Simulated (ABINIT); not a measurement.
# NbC (Niobocarbide) (Fm-3m) in ABINIT: a series of runs

One crystal, NbC (Niobocarbide), is run at these levels: AM05, SOGGA, revPBE+D3, LDA, rPW86PBE; tasks: band structure, equation of state.

All numbers are computed with ABINIT 10.8.3 (patched build); they aren't measurements. Logs are shortened: lines on timing, memory, paths and dates and some standing lists are left out, and cuts for length are marked. The log counts tension as positive stress, the text compression.

## Step 1: The structure

The structure is cubic, space group Fm-3m (No. 225). The conventional cell has a = 4.469 Å, b = 4.469 Å, c = 4.469 Å, α = 90.00°, β = 90.00°, γ = 90.00°. Nb (site symmetry m-3m) is surrounded by 6 C at 2.23 Å. C (site symmetry m-3m) is surrounded by 6 Nb at 2.23 Å.

## Step 2: Band structure, AM05

File run.abi:

```
# Datasets: ground state, then fixed potential
ndtset 2

# Pseudopotentials
pp_dirpath "./"
pseudos "Nb.GGA_PBE-JTH.xml, C.GGA_PBE-JTH.xml"

# Structure
acell 3.1601309158 3.1601309158 3.1601309158 Angstrom
rprim
     0.0000000000     0.7071067812     0.7071067812
     0.7071067812     0.0000000000     0.7071067812
     0.7071067812     0.7071067812     0.0000000000
ntypat 2
znucl 41 6
natom 2
typat 1 2
xcart
     0.0000000000     0.0000000000     0.0000000000
     2.2345500000     2.2345500000     2.2345500000 Angstrom

# Plane-wave basis
ecut 517.016339 eV
pawecutdg 38.0

# Exchange and correlation
ixc -120135

# Bands and occupations
occopt 3
tsmear 0.05 eV

# SCF cycle
nstep 100

# Output
iomode 3
prtwf 0
prteig 0
prtebands 0
enunit 1
prtden1 1

# Dataset 1
kptopt1 1
ngkpt1 10 10 10
nshiftk1 1
shiftk1 0.0 0.0 0.0
nband1 13
tolvrs1 1.0e-9

# Dataset 2: bands along G-X-W-K-G-L-U-W-L-K
iscf2 -2
getden2 1
nband2 19
nbdbuf2 4
tolwfr2 1.0e-11
kptopt2 -9
ndivsm2 5
prteig2 1
kptbounds2
     0.0000000000     0.0000000000     0.0000000000
     0.5000000000     0.0000000000     0.5000000000
     0.5000000000     0.2500000000     0.7500000000
     0.3750000000     0.3750000000     0.7500000000
     0.0000000000     0.0000000000     0.0000000000
     0.5000000000     0.5000000000     0.5000000000
     0.6250000000     0.2500000000     0.6250000000
     0.5000000000     0.2500000000     0.7500000000
     0.5000000000     0.5000000000     0.5000000000
     0.3750000000     0.3750000000     0.7500000000
```

Potentials or basis: JTH PAW PBE v2.0.

Run with:

```console
$ abinit run.abi > log 2>&1
```

run.abo:

```text
.Version 10.8.3 of ABINIT
 DATASET    1 : space group Fm -3 m (#225); Bravais cF (face-center cubic)
================================================================================
 Values of the parameters that define the memory need for DATASET  1.
     intxc =       0    ionmov =       0      iscf =      17    lmnmax =      18
     lnmax =       6     mgfft =      24  mpssoang =       3    mqgrid =    3001
     natom =       2  nloc_mem =       2    nspden =       1   nspinor =       1
    nsppol =       1      nsym =      48    n1xccc =       1    ntypat =       2
    occopt =       3   xclevel =       2
       mpw =         610          nfft =       13824          nkpt =          47
 PAW method is used; the additional fine FFT grid is defined by:
   mgfftf=        36    nfftf =     46656
================================================================================
================================================================================

 DATASET    2 : space group Fm -3 m (#225); Bravais cF (face-center cubic)
================================================================================
 Values of the parameters that define the memory need for DATASET  2.
     intxc =       0    ionmov =       0      iscf =      -2    lmnmax =      18
     lnmax =       6     mgfft =      24  mpssoang =       3    mqgrid =    3001
     natom =       2  nloc_mem =       2    nspden =       1   nspinor =       1
    nsppol =       1      nsym =      48    n1xccc =       1    ntypat =       2
    occopt =       3   xclevel =       2
       mpw =         610          nfft =       13824          nkpt =          87
 PAW method is used; the additional fine FFT grid is defined by:
   mgfftf=        36    nfftf =     46656
================================================================================
================================================================================

--------------------------------------------------------------------------------
------------- Echo of variables that govern the present computation ------------
--------------------------------------------------------------------------------
 -outvars: echo values of preprocessed input variables --------
            acell      5.9717819529E+00  5.9717819529E+00  5.9717819529E+00 Bohr
              amu      9.29063800E+01  1.20110000E+01
             ecut      1.90000000E+01 Hartree
           enunit           1
           getden1          0
           getden2          1
             iscf1         17
             iscf2         -2
                       outvar_i_n : Printing only first  50 k-points.
              ixc     -120135
           jdtset        1    2
                       outvar_i_n : Printing only first  50 k-points.
           kptopt1          1
           kptopt2         -9
         kptrlatt       10    0    0      0   10    0      0    0   10
          kptrlen1     5.97178195E+01
          kptrlen2     3.00000000E+01
            natom           2
            nband1         13
[... 994 lines left out ...]
 ------------------------------------------------
 Atom  Sphere_radius  Integrated_density
    1        2.22094         10.16458510
    2        1.50737          2.41702678

================================================================================

 ----iterations are completed or convergence reached----

 Mean square residual over all n,k,spin=   44.585E-13; max=  99.798E-13
 reduced coordinates (array xred) for    2 atoms
       0.000000000000      0.000000000000      0.000000000000
       0.500000000000      0.500000000000      0.500000000000

 cartesian coordinates (angstrom) at end:
    1      0.00000000000000     0.00000000000000     0.00000000000000
    2      2.23455000004195     2.23455000004195     2.23455000004195
 length scales=  5.971781952876  5.971781952876  5.971781952876 bohr
              =  3.160130915800  3.160130915800  3.160130915800 angstroms
 Eigenvalues (   eV  ) for nkpt=  87  k points:
 kpt#   1, nband= 19, wtk=  1.00000, kpt=  0.0000  0.0000  0.0000 (reduced coord)
 -40.77397  -16.53790  -16.53790  -16.53790    1.43195   13.49657   13.49657   13.49657
  14.63861   14.63861   14.63861   15.17311   15.17311   22.46963   24.64293   37.04417
  37.04417   37.04417   40.88798
 kpt#   2, nband= 19, wtk=  1.00000, kpt=  0.0357  0.0000  0.0357 (reduced coord)
 -40.77215  -16.54858  -16.54159  -16.54159    1.47572   13.39080   13.39080   13.44246
  13.82325   14.80398   14.80398   15.19066   15.99004   22.55335   24.75133   36.65320
  36.65320   37.06807   40.41495
 kpt#   3, nband= 19, wtk=  1.00000, kpt=  0.0714  0.0000  0.0714 (reduced coord)
 -40.76682  -16.57990  -16.55249  -16.55249    1.60373   12.82869   13.18210   13.18210
  13.28775   15.18831   15.18831   15.24284   16.98225   22.80830   25.06777   35.77610
  35.77610   37.14044   39.17103
 kpt#   4, nband= 19, wtk=  1.00000, kpt=  0.1071  0.0000  0.1071 (reduced coord)
 -40.75825  -16.62971  -16.57002  -16.57002    1.80582   11.89374   12.98166   12.98166
  13.05198   15.32820   15.67049   15.67049   17.89765   23.23933   25.56812   34.75768
  34.75768   37.26225   37.64605
 kpt#   5, nband= 19, wtk=  1.00000, kpt=  0.1429  0.0000  0.1429 (reduced coord)
[... 317 lines left out ...]
  15.52319   16.99681   18.04827   21.21295   21.96705   24.71586   27.70855   28.62895
  30.34526   35.68437   36.01263
 kpt#  85, nband= 19, wtk=  1.00000, kpt=  0.4028  0.4028  0.6944 (reduced coord)
 -40.63791  -17.18319  -16.98109  -16.72212    3.87734    9.05261   10.43704   10.82684
  15.17189   17.07378   18.15354   20.89506   21.48103   25.51983   27.46516   28.45432
  31.20584   34.79433   35.62739
 kpt#  86, nband= 19, wtk=  1.00000, kpt=  0.3889  0.3889  0.7222 (reduced coord)
 -40.63417  -17.15097  -17.02653  -16.74099    3.68969    9.38280   10.52082   11.08516
  14.82761   17.18874   18.25274   20.71667   20.96751   26.21572   27.10024   28.43471
  32.08653   33.95157   35.34890
 kpt#  87, nband= 19, wtk=  1.00000, kpt=  0.3750  0.3750  0.7500 (reduced coord)
 -40.63195  -17.15919  -17.01987  -16.75699    3.53499    9.64067   10.59090   11.33977
  14.51424   17.33570   18.28412   20.43420   20.75127   26.63802   26.67981   28.66923
  32.72266   33.44710   35.14702

== END DATASET(S) ==============================================================
================================================================================

 -outvars: echo values of variables after computation  --------
            acell      5.9717819529E+00  5.9717819529E+00  5.9717819529E+00 Bohr
           etotal1    -6.3257143892E+01
            fcart1    -0.0000000000E+00 -0.0000000000E+00 -0.0000000000E+00
                      -0.0000000000E+00 -0.0000000000E+00 -0.0000000000E+00
            rprim      0.0000000000E+00  7.0710678120E-01  7.0710678120E-01
                       7.0710678120E-01  0.0000000000E+00  7.0710678120E-01
                       7.0710678120E-01  7.0710678120E-01  0.0000000000E+00
           strten1     2.0827468970E-04  2.0827468970E-04  2.0827468970E-04
                       0.0000000000E+00  0.0000000000E+00  0.0000000000E+00
           xangst      0.0000000000E+00  0.0000000000E+00  0.0000000000E+00
                       2.2345500000E+00  2.2345500000E+00  2.2345500000E+00
             xred      0.0000000000E+00  0.0000000000E+00  0.0000000000E+00
                       5.0000000000E-01  5.0000000000E-01  5.0000000000E-01
 Calculation completed.
```

Run time: 29 s. Hardware: 1 thread of Arm Neoverse V1, shared host; peak memory 0.15 GiB.

What came out:

- Free energy: -1721.3146 eV
- Pressure: -6.1 GPa
- Band gap on the k mesh: none (metal or under the smearing width)
- Valence electrons inside the program's atomic spheres: Nb 10.16; C 2.42

Levels at the corners of the path, in eV from the Fermi level:
```tsv
point	band 5	band 6	band 7	band 8	band 9	band 10	band 11	band 12
Γ	-13.33	-1.27	-1.27	-1.27	-0.12	-0.12	-0.12	0.41
X	-11.96	-4.17	-3.80	-1.23	-1.23	2.06	3.33	3.33
W	-11.14	-4.57	-4.35	-4.35	1.62	1.62	3.34	5.27
K	-11.23	-5.12	-4.17	-3.42	-0.25	2.57	3.52	5.67
Γ	-13.33	-1.27	-1.27	-1.27	-0.12	-0.12	-0.12	0.41
L	-9.60	-7.54	-5.06	-5.06	2.22	2.22	3.66	5.75
U	-11.23	-5.12	-4.17	-3.42	-0.25	2.57	3.52	5.67
W	-11.14	-4.57	-4.35	-4.35	1.62	1.62	3.34	5.27
L	-9.60	-7.54	-5.06	-5.06	2.22	2.22	3.66	5.75
K	-11.23	-5.12	-4.17	-3.42	-0.25	2.57	3.52	5.67
```

Caveat: the PAW data sets were made with another functional, which shifts forces and pressure a little.

## Step 3: Band structure, SOGGA, spin-orbit coupling, no magnetisation

run.abi: that of step 2 with these lines changed.

```diff
@@ -8,7 +8,7 @@
 # Structure
-acell 3.1601309158 3.1601309158 3.1601309158 Angstrom
+acell 3*1.0 Angstrom
 rprim
-     0.0000000000     0.7071067812     0.7071067812
-     0.7071067812     0.0000000000     0.7071067812
-     0.7071067812     0.7071067812     0.0000000000
+     0.0000000000     2.2345500000     2.2345500000
+     2.2345500000     0.0000000000     2.2345500000
+     2.2345500000     2.2345500000     0.0000000000
 ntypat 2
@@ -22,3 +22,3 @@
 # Plane-wave basis
-ecut 517.016339 eV
+ecut 19.0
 pawecutdg 38.0
@@ -26,3 +26,3 @@
 # Exchange and correlation
-ixc -120135
+ixc -150130
 
@@ -30,3 +30,8 @@
 occopt 3
-tsmear 0.05 eV
+tsmear 0.00183747
+
+# Spin
+nspinor 2
+nspden 1
+pawspnorb 1
 
@@ -44,3 +49,3 @@
 # Dataset 1
-kptopt1 1
+kptopt1 4
 ngkpt1 10 10 10
@@ -48,3 +53,3 @@
 shiftk1 0.0 0.0 0.0
-nband1 13
+nband1 26
 tolvrs1 1.0e-9
@@ -54,4 +59,4 @@
 getden2 1
-nband2 19
-nbdbuf2 4
+nband2 38
+nbdbuf2 8
 tolwfr2 1.0e-11
@@ -60,2 +65,3 @@
 prteig2 1
+prtvol2 -3
 kptbounds2
```

Potentials or basis: JTH PAW PBE v2.0.

Run with:

```console
$ abinit run.abi > log 2>&1
```

Run time: 1.7 min. Hardware: 1 thread of Arm Neoverse V2, shared host; peak memory 0.15 GiB.

The run converged. Its results:

| Property | Result |
| --- | --- |
| Free energy | -1720.9815 eV |
| Pressure | -6.9 GPa |
| Band gap on the k mesh | none (metal or under the smearing width) |
| Valence electrons inside the program's atomic spheres | Nb 10.16; C 2.41 |

Levels at the corners of the path, in eV from the Fermi level:
```
point  band 13  band 14  band 15  band 16  band 17  band 18  band 19  band 20
    Γ    -1.31    -1.31    -1.21    -1.21    -0.17    -0.17    -0.10    -0.10
    X    -3.83    -3.83    -1.29    -1.29    -1.16    -1.16     2.08     2.08
    W    -4.44    -4.44    -4.29    -4.29     1.62     1.62     1.62     1.62
    K    -4.19    -4.19    -3.42    -3.42    -0.25    -0.25     2.59     2.59
    Γ    -1.31    -1.31    -1.21    -1.21    -0.17    -0.17    -0.10    -0.10
    L    -5.08    -5.08    -5.04    -5.04     2.24     2.24     2.24     2.24
    U    -4.19    -4.19    -3.42    -3.42    -0.25    -0.25     2.59     2.59
    W    -4.44    -4.44    -4.29    -4.29     1.62     1.62     1.62     1.62
    L    -5.08    -5.08    -5.04    -5.04     2.24     2.24     2.24     2.24
    K    -4.19    -4.19    -3.42    -3.42    -0.25    -0.25     2.59     2.59
```

Caveat: the PAW data sets were made with another functional, which shifts forces and pressure a little.

## Step 4: Equation of state, revPBE+D3

File run.abi:

```
ndtset 7
getwfk -1
scalecart1 3*0.9795861087
scalecart2 3*0.9864848297
scalecart3 3*0.9932883884
scalecart4 3*1.0000000000
scalecart5 3*1.0066227096
scalecart6 3*1.0131594038
scalecart7 3*1.0196128224

pp_dirpath "./"
pseudos "Nb.GGA_PBE-JTH.xml, C.GGA_PBE-JTH.xml"

acell 5.9717819488 5.9717819488 5.9717819488
rprim
     0.0000000000     0.7071067812     0.7071067812
     0.7071067812     0.0000000000     0.7071067812
     0.7071067812     0.7071067812     0.0000000000
ntypat 2
znucl 41 6
natom 2
typat 1 2
xred
     0.0000000000     0.0000000000     0.0000000000
     0.5000000000     0.5000000000     0.5000000000

ecut 19.0
pawecutdg 38.0

kptopt 1
ngkpt 10 10 10
nshiftk 1
shiftk 0.0 0.0 0.0

ixc 14
vdw_xc 6

nband 13
occopt 3
tsmear 0.00183747

nstep 100
tolvrs 1.0e-9

iomode 3
prtwf 1
prtden 0
prteig 0
prtebands 0
enunit 1
```

Run with:

```console
$ abinit run.abi > log 2>&1
```

It took 70 s on 1 thread of Arm Neoverse V2, shared host; peak memory 0.14 GiB.

It converged, with:

* Equilibrium volume: 11.02 Å³/atom
* Bulk modulus: 312 GPa
* Pressure derivative of the bulk modulus: 4.2

Energy against volume, from the lowest point:
| volume (Å³/atom) | energy (meV/atom) |
| --- | --- |
| 10.488 | 26.41 |
| 10.711 | 8.16 |
| 10.934 | 0.00 |
| 11.158 | 1.14 |
| 11.381 | 10.46 |
| 11.604 | 27.18 |
| 11.827 | 50.61 |

Caveat: pressures at fixed basis lie under the slope of the energies; the PAW data sets were made with another functional, which shifts forces and pressure a little.

## Step 5: Equation of state, LDA

File run.abi:

```
# Datasets: one volume each
ndtset 7
getwfk -1
scalecart1 3*0.9795861087
scalecart2 3*0.9864848297
scalecart3 3*0.9932883884
scalecart4 3*1.0000000000
scalecart5 3*1.0066227096
scalecart6 3*1.0131594038
scalecart7 3*1.0196128224

# Pseudopotentials
pp_dirpath "./"
pseudos "Nb.LDA_PW-JTH.xml, C.LDA_PW-JTH.xml"

# Structure
acell 3*1.0
rprim
     0.0000000000     4.2226875118     4.2226875118
     4.2226875118     0.0000000000     4.2226875118
     4.2226875118     4.2226875118     0.0000000000
ntypat 2
znucl 41 6
natom 2
typat 1 2
xred
     0.0000000000     0.0000000000     0.0000000000
     0.5000000000     0.5000000000     0.5000000000

# Plane-wave basis
ecut 707.496042 eV
pawecutdg 48.0

# k points
kptopt 1
ngkpt 10 10 10
nshiftk 1
shiftk 0.0 0.0 0.0

# Exchange and correlation
ixc 7

# Bands and occupations
nband 13
occopt 3
tsmear 0.05 eV

# SCF cycle
nstep 100
tolvrs 1.0e-9

# Output
iomode 3
prtwf 1
prtden 0
prteig 0
prtebands 0
enunit 1
```

Potentials or basis: JTH PAW LDA v2.0.

Run with:

```console
$ abinit run.abi > log 2>&1
```

Wall time 1.7 min (1 thread of Arm Neoverse V2, shared host); peak memory 0.13 GiB.

The run converged. Its results:

```yaml
Equilibrium_volume: 10.83 Å³/atom
Bulk_modulus: 334 GPa
Pressure_derivative_of_the_bulk_modulus: 4.2
```

Energy against volume, from the lowest point:
| volume (Å³/atom) | energy (meV/atom) |
| --- | --- |
| 10.488 | 10.92 |
| 10.711 | 0.38 |
| 10.934 | 0.00 |
| 11.158 | 8.75 |
| 11.381 | 25.70 |
| 11.604 | 50.02 |
| 11.827 | 80.97 |

Caveat: pressures at fixed basis lie under the slope of the energies.

## Step 6: Band structure, rPW86PBE, spin-orbit coupling, no magnetisation

File run.abi:

```
# Datasets: ground state, then fixed potential
ndtset 2

# Pseudopotentials
pp_dirpath "./"
pseudos "Nb.GGA_PBE-JTH.xml, C.GGA_PBE-JTH.xml"

# Structure
acell 3*1.0
rprim
     0.0000000000     4.2226875118     4.2226875118
     4.2226875118     0.0000000000     4.2226875118
     4.2226875118     4.2226875118     0.0000000000
ntypat 2
znucl 41 6
natom 2
typat 1 2
xred
     0.0000000000     0.0000000000     0.0000000000
     0.5000000000     0.5000000000     0.5000000000

# Plane-wave basis
ecut 19.0
pawecutdg 38.0

# Exchange and correlation
ixc -144130

# Bands and occupations
occopt 3
tsmear 0.05 eV

# Spin
nspinor 2
nspden 1
pawspnorb 1

# SCF cycle
nstep 100

# Output
iomode 3
prtwf 0
prteig 0
prtebands 0
prtden1 1
prtvha1 1
prtvclmb1 1
prtpot1 1

# Dataset 1
kptopt1 4
ngkpt1 10 10 10
nshiftk1 1
shiftk1 0.0 0.0 0.0
nband1 26
tolvrs1 1.0e-9

# Dataset 2: bands along G-X-W-K-G-L-U-W-L-K
iscf2 -2
getden2 1
nband2 38
nbdbuf2 8
tolwfr2 1.0e-11
kptopt2 -9
ndivsm2 5
prteig2 1
kptbounds2
     0.0000000000     0.0000000000     0.0000000000
     0.5000000000     0.0000000000     0.5000000000
     0.5000000000     0.2500000000     0.7500000000
     0.3750000000     0.3750000000     0.7500000000
     0.0000000000     0.0000000000     0.0000000000
     0.5000000000     0.5000000000     0.5000000000
     0.6250000000     0.2500000000     0.6250000000
     0.5000000000     0.2500000000     0.7500000000
     0.5000000000     0.5000000000     0.5000000000
     0.3750000000     0.3750000000     0.7500000000
```

Potentials or basis: JTH PAW PBE v2.0.

Run with:

```console
$ abinit run.abi > log 2>&1
```

Wall time 1.7 min (1 thread of Arm Neoverse V2, shared host); peak memory 0.16 GiB.

Results (log left out):

```yaml
Free_energy: -1725.0854 eV
Pressure: 12.7 GPa
Band_gap_on_the_k_mesh: none (metal or under the smearing width)
Valence_electrons_inside_the_program's_atomic_spheres: Nb 10.16; C 2.48
```

Levels at the corners of the path, in eV from the Fermi level:
```tsv
point	band 12	band 13	band 14	band 15	band 16	band 17	band 18	band 19	band 20	band 21
Γ	-1.25	-1.25	-1.25	-1.16	-1.16	-0.25	-0.25	-0.18	-0.18	-0.18
X	-4.05	-3.75	-3.75	-1.32	-1.32	-1.19	-1.19	2.05	2.05	3.20
W	-4.55	-4.34	-4.34	-4.19	-4.19	1.58	1.58	1.58	1.58	3.26
K	-5.04	-4.11	-4.11	-3.42	-3.42	-0.24	-0.24	2.52	2.52	3.44
Γ	-1.25	-1.25	-1.25	-1.16	-1.16	-0.25	-0.25	-0.18	-0.18	-0.18
L	-7.42	-5.06	-5.06	-5.02	-5.02	2.17	2.17	2.18	2.18	3.59
U	-5.04	-4.11	-4.11	-3.42	-3.42	-0.24	-0.24	2.52	2.52	3.44
W	-4.55	-4.34	-4.34	-4.19	-4.19	1.58	1.58	1.58	1.58	3.26
L	-7.42	-5.06	-5.06	-5.02	-5.02	2.17	2.17	2.18	2.18	3.59
K	-5.04	-4.11	-4.11	-3.42	-3.42	-0.24	-0.24	2.52	2.52	3.44
```

Caveat: the PAW data sets were made with another functional, which shifts forces and pressure a little.

## Step 7: The runs side by side

```csv
task,level,potentials or basis,spin,cutoff (eV),fine-grid cutoff,gap on the mesh (eV),pressure (GPa),V0 of scaled cells (Å³/atom),B0 (GPa)
band structure,AM05,JTH PAW PBE v2.0,off,517,1034.03 eV,none,-6.1,-,-
band structure,SOGGA,JTH PAW PBE v2.0,"SOC, no magnetisation",517,1034.03 eV,none,-6.9,-,-
equation of state,revPBE+D3,JTH PAW PBE v2.0,off,517,1034.03 eV,-,-,11.02,312
equation of state,LDA,JTH PAW LDA v2.0,off,707,1306.15 eV,-,-,10.83,334
band structure,rPW86PBE,JTH PAW PBE v2.0,"SOC, no magnetisation",517,1034.03 eV,none,12.7,-,-
```

Alike in all rows: cell as given; k mesh 10 × 10 × 10; smearing fermi-dirac 0.05 eV.

Caveats: the PAW data sets were made with another functional, which shifts forces and pressure a little (some runs); pressures at fixed basis lie under the slope of the energies (some runs).

Absolute energies hang on the potentials; compare differences alone.
